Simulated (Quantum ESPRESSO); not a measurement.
# AlAs (F-43m) in Quantum ESPRESSO: a series of runs, part 6 of 6

Quantum ESPRESSO 7.5. The steps go on from the part before.

**8. The runs side by side**

```tsv
task	level	potentials or basis	k mesh	form of the LDA correlation	q mesh	k points per string	pressure (GPa)
phonon dispersion	LDA	GBRV 1.5 LDA	4 × 4 × 4, shifted	PZ81	4 × 4 × 4	-	0.0
phonon dispersion	PBE	GBRV 1.5 PBE	4 × 4 × 4, shifted	-	4 × 4 × 4	-	0.0
phonon dispersion	PBEsol	GBRV 1.5 PBEsol	4 × 4 × 4, shifted	-	4 × 4 × 4	-	0.0
phonons and Raman activities	PBEsol	GBRV 1.5 PBEsol	6 × 6 × 6, shifted	-	-	-	0.0
Berry-phase polarisation	LDA	GBRV 1.5 LDA	5 × 5 × 5	PZ81	-	10 × 10 × 10	-0.9
```

Alike in all rows: no spin polarisation; cell relaxed; cutoff (eV) 612; smearing fermi-dirac 0.05 eV.

Caveats: with symmetry on, the polarisation can be off by several percent (some runs).

Total energies depend on the potentials used, so only differences within one code and one set of settings carry meaning.

**9. How close it comes**

Step 2. Measured high-frequency dielectric constant of AlAs: 8.16 (a printed reference work, textbook). This calculation gives 9.99 (+22.4 %).

Step 3. A measured high-frequency dielectric constant of AlAs is 8.16 (a printed reference work, textbook); the calculated 10.01 misses it by +22.6 %.

Step 4. Measured high-frequency dielectric constant of AlAs: 8.16 (a printed reference work, textbook). This calculation gives 10.04 (+23.0 %).

Step 5. Measured high-frequency dielectric constant of AlAs: 8.16 (a printed reference work, textbook). This calculation gives 9.63 (+18.0 %).

Run time: the Quantum ESPRESSO run behind this (2 atoms in its input) took 24 s on one thread of Arm Neoverse V1. The host was shared, so the time is rough.
